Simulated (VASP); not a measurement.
Crystal: MnB2.

```
Mn B
1.0
     3.00700    0.00000    0.00000
    -1.50350    2.60414    0.00000
     0.00000    0.00000    3.03700
Mn B
1 2
Direct
  0.00000 0.00000 0.00000
  0.66667 0.33333 0.50000
  0.33333 0.66667 0.50000
```

| Item | Value |
| --- | --- |
| Program | VASP 6.6.1 |
| Task | single point |
| Functional | PBE |
| Potentials or basis | VASP PAW PBE potentials, release 64 (Mn_pv, B) |
| Cutoff | 520 eV |
| k mesh | 10 × 10 × 9 |
| Occupations | fermi-dirac, width 0.05 eV |
| Spin | collinear spin, ferromagnetic start |
| Starting moments | [4.0, 0.0, 0.0] μB |

On this cell: pressure -10.5 GPa; largest force under 0.003 eV/Å; net moment 1.92 μB per cell; site moments Mn +1.94; B -0.01 μB; band gap on the k mesh none (metal or under the smearing width).

The same run follows on a disturbed copy (atoms moved at random, drawn with an rms of 0.05 Å):

```xyz
3
Lattice="3.0070 0.0000 0.0000 -1.5035 2.6041 0.0000 0.0000 0.0000 3.0370" Properties=species:S:1:pos:R:3 pbc="T T T"
Mn   -0.0058   -0.0362    0.0170
B     1.5241    0.9030    1.5419
B    -0.0184    1.7328    1.5438
```

What changes?

The energy (extrapolated to zero smearing) moves by +9.9 meV/atom; pressure -9.8 GPa; largest force 0.904 eV/Å; net moment 1.92 μB per cell; site moments Mn +1.94; B -0.01 μB; band gap on the k mesh none (metal or under the smearing width).

Forces in eV/Å, atoms in the order of the input:
```
Mn   0.031  0.341  0.048
B   -0.606 -0.670 -0.016
B    0.575  0.329 -0.033
```

Stress tensor (GPa, compression positive):
```
 -6.70   2.00   0.00
  2.00  -9.57   0.09
  0.00   0.09 -13.15
```

Caveats: a cell with one magnetic atom can't hold antiferromagnetic order, which such compounds often take.

Time and hardware: of two timed runs behind this (PBE single point; inputs of 3 atoms), the shorter needed 43 s of wall time and the longer 4 min, on one MPI rank of AMD EPYC 9R45 (Zen 5). Launch command: `mpirun -np 1 vasp_std > vasp.out`. The hosts were shared with other jobs, which can slow a run.
